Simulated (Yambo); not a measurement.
Here is a Yambo 5.3.0 calculation.

Contents of optics1.in:

```
optics
chi
Chimod= "HARTREE"
% BndsRnXd
 1 | 32 |
%
NGsBlkXd= 4 Ry
% LongDrXd
 1 | 0 | 0 |
%
% QpntsRXd
 1 | 1 |
%
% EnRngeXd
 0 | 10 | eV
%
% DmRngeXd
 0.1 | 0.1 | eV
%
ETStpsXd= 300
```

The input scf.in:

```
&CONTROL
  calculation = 'scf'
  prefix = 'pwscf'
  outdir = './tmp'
  pseudo_dir = './pseudo'
/
&SYSTEM
  ibrav = 0
  nat = 3
  ntyp = 2
  ecutwfc = 84
  nbnd = 19
  occupations = 'smearing'
  smearing = 'fd'
  degauss = 0.00367493
  force_symmorphic = .true.
/
&ELECTRONS
  conv_thr = 6d-10
  electron_maxstep = 120
  mixing_beta = 0.5
/
ATOMIC_SPECIES
Ti    47.8670 Ti.upf
S     32.0600 S.upf
CELL_PARAMETERS angstrom
   3.4120000000    0.0000000000    0.0000000000
  -1.7060000000    2.9548786777    0.0000000000
   0.0000000000    0.0000000000    5.6950000000
ATOMIC_POSITIONS crystal
Ti     0.0000000000    0.0000000000    0.0000000000
S      0.6666666667    0.3333333333    0.7500000000
S      0.3333333333    0.6666666667    0.2500000000
K_POINTS automatic
12 12 8 0 0 0
```

The input nscf.in:

```
&CONTROL
  calculation = 'nscf'
  prefix = 'pwscf'
  outdir = './tmp'
  pseudo_dir = './pseudo'
/
&SYSTEM
  ibrav = 0
  nat = 3
  ntyp = 2
  ecutwfc = 84
  nbnd = 32
  occupations = 'smearing'
  smearing = 'fd'
  degauss = 0.00367493
  force_symmorphic = .true.
/
&ELECTRONS
  conv_thr = 1d-08
  diago_full_acc = .true.
  diago_thr_init = 1d-06
/
ATOMIC_SPECIES
Ti    47.8670 Ti.upf
S     32.0600 S.upf
CELL_PARAMETERS angstrom
   3.4120000000    0.0000000000    0.0000000000
  -1.7060000000    2.9548786777    0.0000000000
   0.0000000000    0.0000000000    5.6950000000
ATOMIC_POSITIONS crystal
Ti     0.0000000000    0.0000000000    0.0000000000
S      0.6666666667    0.3333333333    0.7500000000
S      0.3333333333    0.6666666667    0.2500000000
K_POINTS automatic
12 12 8 0 0 0
```

Potentials or basis: PseudoDojo 0.4.1 SR PBE standard.

Launch:

```bash
$ OMP_NUM_THREADS=1 pw.x -in scf.in > scf.out
$ OMP_NUM_THREADS=1 pw.x -in nscf.in > nscf.out
$ cd tmp/pwscf.save; p2y; mv SAVE ../..; cd ../..
$ OMP_NUM_THREADS=1 yambo
$ OMP_NUM_THREADS=1 yambo -F optics1.in -J optics1 -C optics1_out
```

Problem. Predict the band gap on the k mesh, mean-field level.

Solution. None (metal or under the smearing width).

Dielectric function (along the field direction of the input):
| energy (eV) | real part | imaginary part |
| --- | --- | --- |
| 0.27 | 29.15 | 2.46 |
| 0.77 | 22.93 | 6.92 |
| 1.27 | 19.79 | 15.81 |
| 1.77 | 2.27 | 22.43 |
| 2.31 | 1.03 | 10.67 |
| 2.81 | 4.65 | 6.50 |
| 3.31 | 4.85 | 9.27 |
| 3.85 | 3.17 | 10.04 |
| 4.35 | 0.91 | 10.28 |
| 4.85 | -1.33 | 8.56 |
| 5.38 | -2.02 | 6.33 |
| 5.89 | -1.71 | 5.10 |
| 6.39 | -2.31 | 3.52 |
| 6.92 | -1.18 | 1.82 |
| 7.42 | 0.40 | 1.49 |
| 7.93 | 1.10 | 1.79 |
| 8.46 | 1.59 | 2.24 |
| 8.96 | 1.44 | 3.58 |
| 9.46 | 1.11 | 3.81 |
| 10.00 | 0.09 | 4.37 |

Caveat: the intraband (Drude) term of the metal is left out; the ground state has no gap, which makes the many-body step unreliable; these spectra lack excitons.

Run time: the Yambo run behind this (3 atoms in its input) took 49 s of wall time on one thread of Arm Neoverse V2. The host was shared with other jobs. The ground-state run before it isn't counted.
